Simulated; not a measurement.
A run of the program is set up as follows.

Contents of input.yaml:

```yaml
crystal:
  lattice:
    - [4.796, 0.0, 0.0]
    - [0.0, 4.796, 0.0]
    - [0.0, 0.0, 7.626]
  atoms:
    - { symbol: Te, position: [0.5225, 0.493055, 0.752515] }
    - { symbol: Te, position: [0.978443, 0.98501, 0.499828] }
    - { symbol: Te, position: [0.47656, 0.525333, 0.251468] }
    - { symbol: Te, position: [0.016508, 0.023981, 0.001594] }
    - { symbol: O, position: [0.265892, 0.140309, 0.819717] }
    - { symbol: O, position: [0.357165, 0.771356, 0.065113] }
    - { symbol: O, position: [0.729545, 0.860198, 0.321199] }
    - { symbol: O, position: [0.635578, 0.230627, 0.577073] }
    - { symbol: O, position: [0.768097, 0.35567, 0.935397] }
    - { symbol: O, position: [0.852362, 0.731021, 0.679963] }
    - { symbol: O, position: [0.239416, 0.65349, 0.432657] }
    - { symbol: O, position: [0.141013, 0.262067, 0.184333] }
hamiltonian:
  xc: pbesol
  pseudopotentials: { kind: paw }
kpoints:
  mp_grid: { grid: [6, 6, 4] }
scf:
  occupations: { method: fermi_dirac, width: 0.05 }
output:
  forces: true
  stress: true
  eigenvalues: true
  write_density: true
  write_potential: true
  elf: true
  volumetric_format: npy
```

Potentials or basis: built-in PAW.

Command:

```sh
$ dft run input.yaml --threads 4 --pin off --max-ram 11264MiB --backend cpu --events-out ev --progress --plain --runs-dir out
```

**Question.** What does it give for the pressure?

**Answer.** -0.1 GPa.

**Question.** Predict the largest force.

**Answer.** 1.268 eV/Å.

**Question.** Estimate the band gap on the k mesh.

**Answer.** 2.84 eV, indirect (least direct gap 2.86 eV).

Stress tensor (GPa, compression positive):
```
 0.71 -0.01 -0.38
-0.01  0.01  0.75
-0.38  0.75 -0.95
```

Caveat: the pressure holds a Pulay correction of +0.6 GPa for the finite cutoff; spin-orbit coupling is left out, which moves the levels of the heavy elements; the PAW data sets come from PBE, with cores solved anew for the run's functional, which leaves a small shift of forces and pressure. A k mesh can miss the band edges.

The PBEsol single point behind this (12 atoms in its input) took 40 s on 4 threads of Arm Neoverse V1, with a peak memory of 0.94 GiB. The host was shared, so the time is rough. The program was a development build.
